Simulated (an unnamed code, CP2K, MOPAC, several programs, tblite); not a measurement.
Energy against volume for a 5-atom cell of CsGeCl₃ (R3m) from a materials database, at fixed shape and fractional coordinates, computed by several methods (PBE and r2SCAN, where shown, with plane waves in the unnamed code); the cell shown is that of r2SCAN. With free coordinates or axes held, a curve is too stiff, and on another method's shape its minimum isn't the method's own volume. The symmetry is R3m (No. 160, trigonal); a = 7.715 Å, c = 9.498 Å in the conventional setting, 32.64 Å³ an atom. Cs has 12 Cl at 3.87–3.89 Å; Ge has 6 Cl at 2.37–3.10 Å; Cl has 2 Ge at 2.37–3.10 Å and 4 Cs at 3.87–3.89 Å. No spin polarisation and no zero-point or thermal motion. Energies count from each curve's lowest point; fits are third-order Birch-Murnaghan.

```cif
data_structure
_symmetry_space_group_name_H-M 'P 1'
_symmetry_Int_Tables_number 1
_cell_length_a 5.4650
_cell_length_b 5.4650
_cell_length_c 5.4650
_cell_angle_alpha 89.802
_cell_angle_beta 89.802
_cell_angle_gamma 89.802
_cell_volume 163.21
loop_
_atom_site_label
_atom_site_type_symbol
_atom_site_fract_x
_atom_site_fract_y
_atom_site_fract_z
_atom_site_occupancy
Cs1 Cs 0.99804 0.99804 0.99804 1
Ge1 Ge 0.51499 0.51499 0.51499 1
Cl1 Cl 0.49744 0.49744 0.94809 1
Cl2 Cl 0.49744 0.94809 0.49744 1
Cl3 Cl 0.94809 0.49744 0.49744 1
```

PM7 (MOPAC), on the shape of the cell shown, as a cluster of 60 atoms at the zone centre:

| V (Å³/atom) | E (meV/atom) |
| --- | --- |
| 28.726 | 12.50 |
| 30.684 | 0.00 |
| 32.643 | 8.68 |
| 34.601 | 39.59 |
| 36.560 | 82.90 |

The points scatter about a smooth fit, so no fit is quoted.

Task: r2SCAN, on the shape of its own relaxed cell, gives
```tsv
V (Å³/atom)	E (meV/atom)
30.684	10.33
31.664	2.45
32.643	0.00
33.622	2.17
34.601	8.28
```
What equilibrium volume and bulk modulus follow?

Result: V₀ = 32.65 Å³ an atom and B₀ = 25 GPa.

light PBE (260 eV, its own mesh), on the shape of the cell shown:
```
V (Å³/atom)  E (meV/atom)
     30.031         73.02
     31.337         43.84
     32.643         17.42
     33.949          0.00
     35.254         10.88
     36.560          9.83
```
The points scatter about a smooth fit, as a low cutoff and a light mesh can make them, so no fit is quoted.

PBE/SZV (CP2K), on the shape of the cell shown:
```csv
V (Å³/atom),E (meV/atom)
28.726,223.14
30.684,116.36
32.643,50.03
34.601,13.77
36.560,0.00
```
The lowest point is an end point, so the minimum isn't bracketed.

GFN2-xTB (tblite), on the shape of the cell shown, as a cluster of 60 atoms at the zone centre:
```csv
V (Å³/atom),E (meV/atom)
28.726,3.50
30.684,0.00
32.643,9.60
34.601,29.04
36.560,61.21
```
The points scatter about a smooth fit, so no fit is quoted.

Wall times, where recorded: PBE single point in the unnamed code (6 runs, 5 atoms), 0.48 to 0.84 s each on 2 threads; r2SCAN single point in the unnamed code (5 runs, 5 atoms), 5.5 to 6.6 s each on 2 threads. They ran on Arm Neoverse V2. The hosts were shared with other jobs. The unnamed code was a development build.
